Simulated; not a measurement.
Space group Pm-3m (No. 221). a = 3.026 Å, b = 3.026 Å, c = 3.026 Å, α = 90.00°, β = 90.00°, γ = 90.00°
| atom | site | symmetry | x | y | z |
| --- | --- | --- | --- | --- | --- |
| Ga | 1a | m-3m | 0.0000 | 0.0000 | 0.0000 |
| Ir | 1b | m-3m | 0.5000 | 0.5000 | 0.5000 |

Equation of state of this GaIr structure (not necessarily the ground state), with shape and atoms relaxed at each volume where symmetry leaves them free. It has no gap at any of these volumes. Level of theory: DFT r2SCAN, scalar-relativistic, plane waves, PAW.

Settings: cutoff 500 eV, Γ-centred mesh 14×14×14 on the computed 2-atom cell, Gaussian smearing of 0.10 eV; no spin polarisation.

| V (Å³/atom) | E − E(largest V) (meV/atom) | P (GPa) |
| --- | --- | --- |
| 12.193 | 107.92 | 42.65 |
| 12.609 | 15.50 | 29.00 |
| 13.025 | -44.44 | 17.57 |
| 13.440 | -77.24 | 8.01 |
| 13.856 | -87.36 | 0.02 |
| 14.272 | -78.47 | -6.69 |
| 14.687 | -53.61 | -12.31 |
| 15.242 | 0.00 | -18.39 |

**Question.** Fit a third-order Birch–Murnaghan equation to E(V).

**Answer.** V0 = 13.86 Å³/atom, B0 = 244 GPa, B0' = 4.9.

Spin-orbit coupling is left out, which matters for the bands of heavy elements.

Wall times with 2 atoms in the input, where recorded: r2SCAN single point (7 runs), 7.4 to 9.6 s each; r2SCAN cell relaxation, 44 s. They ran on one thread of Arm Neoverse V2. Each time covers all that its run computed. The hosts were shared, and the program was a development build.
